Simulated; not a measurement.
The system is Al2O3.

```
CELL_PARAMETERS angstrom
2.39880 1.38495 4.46271
-2.39880 1.38495 4.46271
0.00000 -2.76990 4.46271
ATOMIC_POSITIONS crystal
Al 0.69320 0.69320 0.69320
Al 0.30680 0.30680 0.30680
Al 0.50000 0.50000 0.50000
Al 0.00000 0.00000 0.00000
O 0.10797 0.39604 0.72036
O 0.27964 0.89203 0.60396
O 0.60396 0.27964 0.89203
O 0.39604 0.72036 0.10797
O 0.72036 0.10797 0.39604
O 0.89203 0.60396 0.27964
```

Measurements of this composition are mostly on another form, of space group No. 167.

Base run:

| Item | Value |
| --- | --- |
| Program | unnamed code |
| Functional | PBEsol |
| Potentials or basis | built-in PAW |
| Cutoff | 420 eV |
| Density cutoff | 1680 eV |
| k mesh | 7 × 7 × 7 |
| Occupations | fermi-dirac, width 0.05 eV |
| Spin | no spin polarisation |

Its results: band gap on the k mesh 5.96 eV, indirect (least direct gap 5.98 eV); pressure 2.8 GPa; largest force 0.151 eV/Å.

Q: After a change of settings the same cell gave: band gap on the k mesh 6.94 eV, indirect (least direct gap 6.95 eV); pressure 0.8 GPa; largest force 0.043 eV/Å. Which change was it?
A. functional from PBEsol to LDA
B. functional from PBEsol to LDA; k mesh from 7 × 7 × 7 to 5 × 5 × 5
C. functional from PBEsol to r2SCAN; cutoff from 420 eV to 500 eV; density cutoff from 1680 eV to 2000 eV

A: C.

r2SCAN gives the wider gap, since meta-GGAs in the generalised Kohn-Sham scheme recover part of the derivative discontinuity.

Caveats: the PAW data sets come from PBE, with cores solved anew for the run's functional, which leaves a small shift of forces and pressure.

Not every run made on this cell is shown here.

Wall time of the runs with 10 atoms in the input: PBEsol band structure, 7.4 s; LDA band structure (2 runs), 4.6 to 16 s each; r2SCAN band structure, 15 s. They ran on 4 threads of various Arm Neoverse and Intel Xeon processors. Launch command: `dft run input.yaml --threads 4 --pin off --max-ram 11264MiB --backend cpu --events-out ev --progress --plain --runs-dir out`. This isn't a like-for-like benchmark. The hosts were shared, so the times are rough. The program was a development build.
